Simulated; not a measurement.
The elements of this relaxed trial crystal are hidden behind letters.

```
lattice vectors (Å)
   6.2407    0.0000    0.0000
   0.0000    6.2407    0.0000
   0.0000    0.0000    6.2407
fractional positions
X 0.0000 0.0000 0.0000
X 0.5000 0.5000 0.5000
Z 0.2500 0.2500 0.2500
Z 0.7500 0.7500 0.2500
Z 0.7500 0.2500 0.7500
Z 0.2500 0.7500 0.7500
```

Computed with DFT PBE, scalar-relativistic, plane waves, PAW. Plane waves to 420 eV, a 6×6×6 mesh through Γ for the 6-atom cell and 0.02 eV Gaussian smearing; no spin polarisation.

* Space group: Pn-3m (No. 224)
* Conventional cell: a = 6.241 Å
* Volume per atom: 40.51 Å³
* Density: 5.93 g/cm³
* Formation energy: −0.294 eV/atom
* Gap on the 6×6×6 mesh of the 6-atom cell: 0.67 eV

Energies are uncorrected and count from the elements' standard states at the same level.

Problem. X is a d-block element of period 6 and Z is a p-block element of period 5. Which elements are they?

Solution. X = Hf, Z = Te, so the formula is HfTe2, here in the anti-cuprite type. Density times volume gives a mean mass of 5.93 × 40.51/1.6605 = 144.7 u per atom, and this set has 144.6 u. Hf has 4 Te at 2.70 Å; around Te lie 2 Hf at 2.70 Å. Other sets within the hints have nearly the same mass, so mass alone doesn't settle it; this one was computed.

Spin–orbit coupling, which can matter for Hf and Te, is left out. Kohn–Sham gaps at this level usually fall short of measured ones. The missing spin–orbit coupling can work the other way here. Symmetry constrained the relaxation, so the result can be a saddle point. Another cell of HfTe2 relaxed alike, in P-3m1 (a Materials Project cell), lies 0.53 eV/atom lower, so this cell isn't the stable form at this level.

Wall-clock times, where recorded: PBE single point (6 atoms), 3.7 s; PBE cell relaxation (3 runs, 3 to 6 atoms), 23 to 72 s each. They ran on one thread of AMD EPYC 9R45 (Zen 5). Launch command: `dft run input.yaml --threads 1 --pin off --max-ram 2560MiB --backend cpu --events-out ev --progress --plain --runs-dir out`. This isn't a like-for-like benchmark. The hosts were shared with other jobs. The program was a development build.
